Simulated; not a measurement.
## Which form of ZnAs2 under pressure?

Theory: DFT PBE, scalar-relativistic, plane waves, PAW. Settings: cutoff 420 eV, Γ-centred meshes spaced at most about 0.3 Å⁻¹, and about 0.25 Å⁻¹ or finer for metals (2π included), Gaussian smearing. No spin polarisation.

Temperature and zero-point effects are left out. All cells are relaxed at this level.

```json
{"form": "A", "space group": "P2_1/c (No. 14)", "conventional cell": "a = 9.388 Å, b = 7.785 Å, c = 8.130 Å, β = 102.5°", "V (Å³/atom)": "24.17", "E over A (meV/atom)": "0"}
{"form": "B", "space group": "C2/c (No. 15)", "conventional cell": "a = 7.375 Å, b = 7.391 Å, c = 5.535 Å, β = 131.2°", "V (Å³/atom)": "18.92", "E over A (meV/atom)": "250"}
{"form": "C", "space group": "P4/mmm (No. 123)", "conventional cell": "a = 3.988 Å, c = 3.833 Å", "V (Å³/atom)": "20.32", "E over A (meV/atom)": "356"}
```

Question: Estimate the pressure at which each denser form shown overtakes A in enthalpy, neglecting compression, and say which comes first.

Answer: With H = E + PV and fixed volumes, the enthalpies cross at P = ΔE/(V_A − V) for a denser form of volume V). For B: 0.250 eV / 5.25 Å³ = 0.0476 eV/Å³ = 7.6 GPa. For C: 0.356 eV / 3.85 Å³ = 0.0925 eV/Å³ = 15 GPa. (1 eV/Å³ = 160.2 GPa.) B comes first. Past that, no form computed is denser than B, so the others never become lowest. The more open form is usually the softer one, so ΔV shrinks under load and the true crossing tends to lie higher; dense phases that weren't computed may step in before it.

Origin: A, reached from a Materials Project cell; B, invented, then shaken at random and relaxed again; C, invented. Some structure types and database cells were kept out of the candidates from the start, so a known form may be missing.
